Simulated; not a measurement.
# Equation of state of ScAs

```yaml
crystal:
  lattice:
    - [0.00000, 2.74350, 2.74350]
    - [2.74350, 0.00000, 2.74350]
    - [2.74350, 2.74350, 0.00000]
  atoms:
    - { symbol: Sc, position: [0.00000, 0.00000, 0.00000] }
    - { symbol: As, position: [0.50000, 0.50000, 0.50000] }
```

The geometry is COD entry 9008711, unchecked; take it as a test cell. It differs from other determinations.

Methods: DFT, LDA, all-electron LAPW, scalar-relativistic; DFT, LDA, PAW with the program's default frozen-core files, scalar-relativistic.

For LAPW: a Γ-centred 10×10×10 k mesh, Fermi–Dirac smearing of 0.03 eV, basis error target 0.5 meV/atom, no spin polarisation. PAW takes a cutoff of 420 eV at this cell (files made with PBE, cores remade for this functional). The runs share mesh, smearing and spin set-up. Plane-wave (PAW) pressures include the program's estimate of the Pulay term.

The cell above is scaled evenly, with fractional coordinates and shape held.

```json
{"V/V(cell)": "0.9400", "V (Å³/atom)": "19.411", "P, LAPW (GPa)": "-1.17", "P, PAW (GPa)": "-1.18", "free energy over the lowest listed, PAW (meV/atom)": "0.0"}
{"V/V(cell)": "0.9600", "V (Å³/atom)": "19.824", "P, LAPW (GPa)": "-3.07", "P, PAW (GPa)": "-3.08", "free energy over the lowest listed, PAW (meV/atom)": "5.5"}
{"V/V(cell)": "0.9800", "V (Å³/atom)": "20.237", "P, LAPW (GPa)": "?", "P, PAW (GPa)": "?", "free energy over the lowest listed, PAW (meV/atom)": "?"}
{"V/V(cell)": "0.9900", "V (Å³/atom)": "20.443", "P, LAPW (GPa)": "-5.56", "P, PAW (GPa)": "-5.57", "free energy over the lowest listed, PAW (meV/atom)": "22.4"}
{"V/V(cell)": "1.0000", "V (Å³/atom)": "20.650", "P, LAPW (GPa)": "-6.31", "P, PAW (GPa)": "-6.31", "free energy over the lowest listed, PAW (meV/atom)": "30.0"}
{"V/V(cell)": "1.0100", "V (Å³/atom)": "20.856", "P, LAPW (GPa)": "-7.01", "P, PAW (GPa)": "-7.02", "free energy over the lowest listed, PAW (meV/atom)": "38.6"}
{"V/V(cell)": "1.0200", "V (Å³/atom)": "21.063", "P, LAPW (GPa)": "-7.68", "P, PAW (GPa)": "-7.69", "free energy over the lowest listed, PAW (meV/atom)": "48.1"}
{"V/V(cell)": "1.0400", "V (Å³/atom)": "21.476", "P, LAPW (GPa)": "-8.91", "P, PAW (GPa)": "-8.92", "free energy over the lowest listed, PAW (meV/atom)": "69.5"}
{"V/V(cell)": "1.0600", "V (Å³/atom)": "21.889", "P, LAPW (GPa)": "-10.02", "P, PAW (GPa)": "-10.03", "free energy over the lowest listed, PAW (meV/atom)": "94.0"}
```

(1) Fill in the row V/V(cell) = 0.9800.

Results:

(1) P, LAPW (GPa) = -4.77, P, PAW (GPa) = -4.78, free energy over the lowest listed, PAW (meV/atom) = 15.7.

Timing: 18 timed runs behind this (inputs of 2 atoms) took 3 to 23 s of wall time each (median 11 s), on one thread of Arm Neoverse V2. Launch command: `dft run input.yaml --threads 1 --pin off --max-ram 3072MiB --backend cpu --events-out ev --progress --plain --runs-dir out`. The hosts were shared, and the program was a development build.
